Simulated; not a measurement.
# GaAs: the cost of one run

Computed with an electronic-structure code (DFT r2SCAN, scalar-relativistic, plane waves, PAW, unless a step's input says otherwise).

## (1) The starting structure

Symmetry: Imm2, No. 44, orthorhombic system. Conventional cell: a = 4.956 Å, b = 5.263 Å, c = 2.970 Å, α = 90.00°, β = 90.00°, γ = 90.00°. Around Ga (site symmetry mm2) lie 4 As at 2.67 to 2.69 Å and 2 Ga at 2.97 Å. Around As (site symmetry mm2) lie 4 Ga at 2.67 to 2.69 Å and 2 As at 2.97 Å.

Structure file:

```
Ga As
1.0
    -2.47805    2.63170    1.48483
     2.47805   -2.63170    1.48483
     2.47805    2.63170   -1.48483
Ga As
1 1
Direct
  0.60206 0.10206 0.50000
  0.95242 0.95242 0.00000
```

Source of the structure: the Materials Project (structure only).

(A quick probe on a coarse mesh, which set the mesh and smearing, is not shown.)

## (3) Full relaxation

input.yaml

```yaml
crystal:
  lattice:
    - [-2.47805, 2.631704, 1.484833]
    - [2.47805, -2.631704, 1.484833]
    - [2.47805, 2.631704, -1.484833]
  atoms:
    - { symbol: Ga, position: [0.602063, 0.102063, 0.5] }
    - { symbol: As, position: [0.952416, 0.952416, 0.0] }
basis:
  ecutwfc: 500
kpoints:
  mp_grid: { grid: [16, 16, 16] }
hamiltonian:
  xc: r2scan
scf:
  occupations: { method: gaussian, width: 0.1 }
output:
  forces: true
  stress: true
  eigenvalues: true
relax:
  adjacent_minimum: "off"
  f_tol: 0.005
  max_steps: 80
  cell: { stress_tol: 0.05 }
```

The run is started by

```console
> dft run input.yaml --threads 1 --pin off --max-ram 2560MiB --backend cpu --events-out ev --progress --plain --runs-dir out
```

**Question.** How long does this run take on 1 thread of AMD EPYC 9R45 (Zen 5), shared host, and how much memory does it need?

About 4 min, with a peak of 1.1 GiB.
